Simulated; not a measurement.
TiB: a vibration from a frozen displacement

Computed with an electronic-structure code, DFT r2SCAN, scalar-relativistic, plane waves, PAW. The runs took a 500 eV cutoff, a Γ-centred 20×20×20 mesh and Gaussian smearing (0.15 eV). No spin polarisation. Energies are free energies at this smearing, counted from the undisturbed cell; pressure is positive in compression.

The starting cell (as given, not relaxed at this level; it stands at 121.1 GPa, and it needn't be the usual structure):

```
CELL_PARAMETERS angstrom
0.00000 2.10100 2.10100
2.10100 0.00000 2.10100
2.10100 2.10100 0.00000
ATOMIC_POSITIONS crystal
Ti 0.75000 0.75000 0.75000
B 0.00000 0.00000 0.00000
```

Every B atom is moved by x along the Cartesian unit vector (0.000, -0.707, -0.707); the cell and all other atoms stay fixed. The cell's volume is 18.55 Å³; the moved atoms weigh 10.810 u together and the others 47.867 u. Some rows repeat others by symmetry and weren't run.

```
  x (Å)  ΔE (meV/cell) total force on the moved atoms along the move (eV/Å) pressure (GPa)
-0.1000         107.68                                                2.1297        121.4980
-0.0875          82.66                                                1.8723        121.4085
-0.0750          60.88                                                1.6125        121.3272
-0.0625          42.36                                                1.3497        121.2559
-0.0500          27.15                                                1.0836        121.1960
-0.0375          15.29                                                0.8146        121.1484
-0.0250           6.80                                                0.5436        121.1136
 0.0000           0.00                                                0.0000        121.0856
 0.0250           6.80                                               -0.5436        121.1136
 0.0375          15.29                                               -0.8146        121.1484
 0.0500          27.15                                               -1.0836        121.1960
 0.0625          42.36                                               -1.3497        121.2559
 0.0750          60.88                                               -1.6125        121.3272
 0.0875          82.66                                               -1.8723        121.4085
 0.1000         107.68                                               -2.1297        121.4980
```

What frequency belongs to this motion?

The force constant is k = −dF/dx = 21.745 eV/Å², from the parabola through x = -0.0250, 0 and 0.0250. In every cell the moved atoms swing against the rest, so the mass is μ = m₁m₂/(m₁ + m₂) = 8.818 u, and ν̃ = 521.5 cm⁻¹ × √(|k|/μ) = 819 cm⁻¹, at this cell's pressure of 121.1 GPa. To first order in x, and within 1 %, the force on every atom lies along the move and, within each of the two groups, in proportion to the atom's mass, so this is itself a mode at the zone centre of this cell.

How far does the harmonic law reach?

At x = -0.100 Å, kx²/2 = 108.72 meV against the computed 107.68 meV (-1.0 %): the well is still close to harmonic there.

The pressure changes with x². What does that say about the frequency under compression?

With E = k(V)x²/2, k ∝ V^(−2γ) and x scaling with the cell as V^(1/3), P − P0 = −∂E/∂V = (2γ − 2/3) ΔE/V. At x = 0.0375 Å, V(P − P0) = 18.55 × 0.06283 / 160.2 eV = 7.27 meV and ΔE = 15.29 meV, so γ = 1/3 + V(P − P0)/(2ΔE) = 0.57. This is the Grüneisen parameter of the motion under uniform scaling of the cell: shrinking the cell evenly by 1 % in volume raises the frequency by about 0.57 %.

In a metal these slopes depend on the k mesh and the smearing.

Cost: 8 of the runs behind this (r2SCAN single point; inputs of 2 atoms) took 20 s to 2.6 min of wall time each (median 2 min), on one thread of Arm Neoverse V1. Launch command: `dft run input.yaml --threads 1 --pin off --max-ram 2560MiB --backend cpu --events-out ev --progress --plain --runs-dir out`. The hosts were shared with other jobs. The program was a development build.
